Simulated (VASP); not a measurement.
A run of VASP 6.6.1:

run.py

```python
from ase.calculators.vasp import Vasp
from ase.dft.bandgap import bandgap
from ase.io import read

atoms = read('POSCAR')
calc = Vasp(
    directory='calc',
    xc='pbe',
    pp='PBE',
    setups='minimal',
    prec='Accurate',
    encut=500,
    ediff=1e-06,
    ismear=0,
    sigma=0.05,
    lreal=False,
    lasph=True,
    nelm=60,
    algo='Normal',
    isif=2,
    lwave=False,
    lcharg=True,
    lelf=True,
    lvhar=True,
    kpts=[11, 11, 11],
    gamma=True,
    nbands=10,
)
atoms.calc = calc

print('energy (eV):', atoms.get_potential_energy())
print('free energy (eV):', atoms.get_potential_energy(force_consistent=True))
print('forces (eV/A):')
print(atoms.get_forces())
print('stress (eV/A^3, Voigt):', atoms.get_stress())
print('Fermi level (eV):', calc.get_fermi_level())
gap, top, bottom = bandgap(calc)
print('band gap (eV):', gap, 'from (spin, k, band)', top, 'to', bottom)
```

Contents of POSCAR:

```
HfH2
1.0
   -1.7390000000      1.7390000000      2.1805000000
    1.7390000000     -1.7390000000      2.1805000000
    1.7390000000      1.7390000000     -2.1805000000
Hf H
1 2
Direct
    0.0000000000      0.0000000000      0.0000000000
    0.2500000000      0.7500000000      0.5000000000
    0.7500000000      0.2500000000      0.5000000000
```

Potentials or basis: VASP PAW PBE potentials, release 64 (Hf, H).

Launch:

```bash
$ python run.py
```

Hardware: 1 thread of Intel(R) Xeon(R) 6975P-C (Granite Rapids), with other jobs on the host.

Task: Estimate the wall time of this run.

Result: Wall time 11 s on 1 thread of Intel(R) Xeon(R) 6975P-C (Granite Rapids), on a shared host, peak memory 0.16 GiB. Counts: scf iterations 12, k points 126.
